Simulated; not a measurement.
What does the program print for the nuclei with this input?

The cell is a Materials Project structure (computed, not necessarily an observed phase).

```yaml
crystal:
  lattice:
    - [3.6981368773, 0.0, 0.0]
    - [-1.8490684386, 3.2026804824, 0.0]
    - [0.0, 0.0, 16.33782619]
  atoms:
    - { symbol: "Y", position: [0.6666666667, 0.3333333333, 0.41127649] }
    - { symbol: "Y", position: [0.3333333333, 0.6666666667, 0.91127649] }
    - { symbol: "Y", position: [0.6666666667, 0.3333333333, 0.08872351] }
    - { symbol: "Y", position: [0.3333333333, 0.6666666667, 0.58872351] }
    - { symbol: C, position: [0.0, 0.0, 0.25] }
    - { symbol: C, position: [0.0, 0.0, 0.75] }
    - { symbol: "N", position: [0.0, 0.0, 0.67491932] }
    - { symbol: "N", position: [0.0, 0.0, 0.17491932] }
    - { symbol: "N", position: [0.0, 0.0, 0.82508068] }
    - { symbol: "N", position: [0.0, 0.0, 0.32508068] }
    - { symbol: O, position: [0.6666666667, 0.3333333333, 0.94834072] }
    - { symbol: O, position: [0.3333333333, 0.6666666667, 0.05165928] }
    - { symbol: O, position: [0.3333333333, 0.6666666667, 0.44834072] }
    - { symbol: O, position: [0.6666666667, 0.3333333333, 0.55165928] }
kpoints:
  mp_grid: { grid: [7, 7, 2] }
scf:
  occupations: { method: fermi_dirac, width: 0.02 }
hamiltonian:
  xc: r2scan
  pseudopotentials: { kind: paw }
output:
  forces: true
  stress: true
  populations: true
  efg:
    quadrupole_moments_barn: { "N": 0.02044, O: -0.02558 }
    contact_densities: true
```

```sh
dft run input.yaml --threads 1 --pin off --max-ram 2560MiB --backend cpu --events-out ev --progress --plain --runs-dir out
```

Of the output, the block on the nuclei alone is shown; the set-up, the SCF iterations, energies, forces and stress are cut. One atom of each set with nearly equal values is shown.

```
--- PAW observables at the nuclei: V_zz in 10²¹ V/m², potentials from the cell's mean, atoms counted from 1 ---
  atom   1  Y  V_zz =    +5.886303   η = 0.0000   by run symmetry: allowed
            electrostatic potential = -5714.137542 V   contact ρ = 443558.875712 e/Å³
  atom   5  C  V_zz =    -4.230328   η = 0.0000   by run symmetry: allowed
            electrostatic potential = -414.276458 V   contact ρ = 867.361941 e/Å³
  atom   7  N  V_zz =    +1.528752   η = 0.0000   by run symmetry: allowed   C_q = +0.7556 MHz
            electrostatic potential = -515.460105 V   contact ρ = 1410.838041 e/Å³
  atom  11  O  V_zz =    -0.683223   η = 0.0000   by run symmetry: allowed   C_q = +0.4226 MHz
            electrostatic potential = -624.592726 V   contact ρ = 2151.444075 e/Å³
```

Hardware: 1 thread of Arm Neoverse V1 (aarch64; 8 cores open to the job, memory cap 2.5 GiB, no GPU), a shared host with a load of 0.6 a core. Wall time 35 s, CPU time 35 s, peak memory 0.87 GiB.

Without spin–orbit coupling (the program notes it for Y) the gradients can shift by some per cent, and by up to a factor of two, as the program warns.
